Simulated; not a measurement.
# LaIn3 under changes of volume

One of the cells (27.202 Å³/atom); the others are scaled copies at fixed shape and fractional positions:

```
La In
1.0
     4.77405    0.00000    0.00000
     0.00000    4.77405    0.00000
     0.00000    0.00000    4.77405
La In
1 3
Direct
  0.00000 0.00000 0.00000
  0.50000 0.50000 0.00000
  0.00000 0.50000 0.50000
  0.50000 0.00000 0.50000
```

The cell comes from a database or a generator and needn't be the stable form of this composition.

```yaml
Program: an electronic-structure code
Functional: PBEsol
Potentials_or_basis: all-electron LAPW, scalar-relativistic
Cutoff: 163 eV (chosen from the basis error)
Basis_error_allowed: 0.001 eV/atom
k_mesh: 6 × 6 × 6
Occupations: fermi-dirac, width 0.05 eV
Spin: no spin polarisation
```

| volume (Å³/atom) | energy over the lowest point (meV/atom) | pressure (GPa) |
| --- | --- | --- |
| 25.570 | ? | ? |
| 26.114 | 0.00 | -0.1 |
| 26.658 | 2.21 | -1.2 |
| 27.202 | 8.01 | -2.2 |
| 27.746 | 17.01 | -3.1 |
| 28.290 | 28.86 | -3.9 |
| 28.834 | 43.27 | -4.6 |

What does the run at 25.570 Å³/atom give?

Energy over the lowest point 1.83 meV/atom; pressure 1.2 GPa.

Worked out: A Birch-Murnaghan fit of order 3 (a polynomial in V^(-2/3)) to the other rows has its minimum at 26.08 Å³/atom, just outside them, with B0 = V·E''(V) = 57 GPa and B' = 4.5. It gives 1.80 meV/atom at 25.570 Å³/atom, against the run's 1.83, and -dE/dV = 1.2 GPa, against 1.2.

Energies are extrapolated to zero smearing.

The runs don't all hold the same shells in valence.

Timing: 7 timed runs behind this (PBEsol single point; inputs of 4 atoms) took 5.5 to 5.6 s of wall time each (median 5.6 s), on 4 threads of Arm Neoverse V2. Launch command: `dft run input.yaml --threads 4 --pin off --max-ram 12288MiB --backend cpu --events-out ev --progress --plain --runs-dir out`. The hosts were shared, so the times are rough. The program was a development build.
